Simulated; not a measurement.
ZnCdTe:

```
CELL_PARAMETERS angstrom
3.61040 -3.65713 0.00000
3.61040 3.65713 0.00000
-3.11474 0.00000 6.11573
ATOMIC_POSITIONS crystal
Te 0.95678 0.71488 0.77839
Te 0.71488 0.95678 0.27839
Cd 0.43852 0.28241 0.57928
Cd 0.28241 0.43852 0.07928
Zn 0.04803 0.58281 0.39233
Zn 0.58281 0.04803 0.89233
```

The cell comes from a database or a generator and needn't be the stable form of this composition.

| Property | Result |
| --- | --- |
| Program | unnamed code |
| Task | single point |
| Functional | PBE |
| Potentials or basis | built-in PAW |
| Cutoff | 420 eV (not typed: the program's choice for these potentials) |
| k mesh | 6 × 6 × 5 |
| Occupations | fermi-dirac, width 0.05 eV |
| Spin | no spin polarisation |

On this cell: pressure -0.4 GPa; largest force 0.099 eV/Å; band gap on the k mesh none (metal or under the smearing width).

The same run follows on a disturbed copy (atoms moved at random, drawn with an rms of 0.05 Å):

```xyz
6
Lattice="3.6104 -3.6571 0.0000 3.6104 3.6571 0.0000 -3.1147 0.0000 6.1157" Properties=species:S:1:pos:R:3 pbc="T T T"
Te    3.6432   -0.8844    4.7402
Te    5.1760    0.8751    1.6907
Cd    0.7299   -0.5724    3.5567
Cd    2.3761    0.5597    0.4796
Zn    1.0541    2.0098    2.4248
Zn   -0.5372   -1.9467    5.4872
```

Problem. What does the disturbed cell give?

Solution. The energy (extrapolated to zero smearing) moves by +5.1 meV/atom; pressure -0.2 GPa; largest force 0.447 eV/Å; band gap on the k mesh none (metal or under the smearing width).

Forces in eV/Å, atoms in the order of the input:
```
Te  -0.188  0.178  0.186
Te  -0.003  0.071  0.093
Cd   0.166  0.015 -0.011
Cd  -0.058  0.205  0.156
Zn   0.071 -0.370 -0.240
Zn   0.013 -0.100 -0.184
```

Stress tensor (GPa, compression positive):
```
 0.00  0.30  0.34
 0.30 -0.36 -0.13
 0.34 -0.13 -0.30
```

Of two timed runs behind this (PBE single point; inputs of 6 atoms), the shorter took 38 s of wall time and the longer 62 s, on 2 threads of Intel Xeon at 2.5 GHz (Skylake/Cascade Lake). Launch command: `dft run input.yaml --threads 2 --pin off --max-ram 5120MiB --backend cpu --events-out ev --progress --plain --runs-dir out`. The hosts were shared, so the times are rough. The program was a development build.
